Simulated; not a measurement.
Input of a run:

input.yaml

```yaml
crystal:
  lattice:
    - [0.0, 2.92585, 2.92585]
    - [2.92585, 0.0, 2.92585]
    - [2.92585, 2.92585, 0.0]
  atoms:
    - { symbol: Hg, position: [0.0, 0.0, 0.0] }
    - { symbol: S, position: [0.75, 0.75, 0.75] }
hamiltonian:
  xc: pbe
  pseudopotentials: { kind: paw }
kpoints:
  mp_grid: { grid: [8, 8, 8] }
scf:
  occupations: { method: gaussian, width: 0.027 }
output:
  forces: true
  stress: true
  eigenvalues: true
```

Potentials or basis: built-in PAW.

Run with:

```console
$ dft run input.yaml --threads 2 --pin off --max-ram 5632MiB --backend cpu --events-out ev --progress --plain --runs-dir out
```

(1) What does it give for the pressure?

(2) Predict the band gap on the k mesh.

Results:

(1) 4.3 GPa.

(2) none (metal or under the smearing width).

Cost: the PBE single point behind this (2 atoms in its input) needed 1.8 s of wall time on 2 threads of Intel Xeon at 2.5 GHz (Skylake/Cascade Lake), with a peak memory of 0.34 GiB. The host was shared with other jobs. The program was a development build.
